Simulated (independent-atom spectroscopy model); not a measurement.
X-ray fluorescence of KScO₂

Material: KScO₂, density 3.511 g/cm³ (from a DFT-relaxed cell). Simulated primary fluorescence of a thick homogeneous sample (Sherman equation, xraylib cascade cross sections); no secondary enhancement or detector response. Only a fixed set of main lines is modelled (Kα, Kβ; from Sc Lℓ, Lη, Lα, Lβ1-4,6,15, Lγ1-3; from Gd Mα and Mβ, which are rough), and Siegbahn partners within 80 eV are merged at their weighted mean. Lines under 1 keV or 0.3 % are left out.

Conditions: 15 keV photons, incidence 45°, take-off 45° from the surface.

| energy (keV) | assignment | relative intensity | depth (μm) |
| --- | --- | --- | --- |
| 3.313 | K Kα1,2 | 93.6 | 9.6 |
| 3.590 | K Kβ1,3 | 13.2 | 12 |
| 4.089 | Sc Kα1,2 | 100.0 | 5.2 |
| 4.460 | Sc Kβ1,3 | 15.9 | 6.4 |

The depth is the 1/e sampling depth of each line in this geometry.

No peak is listed for O: its lines are not excited, lie outside the range or fall under the cut.
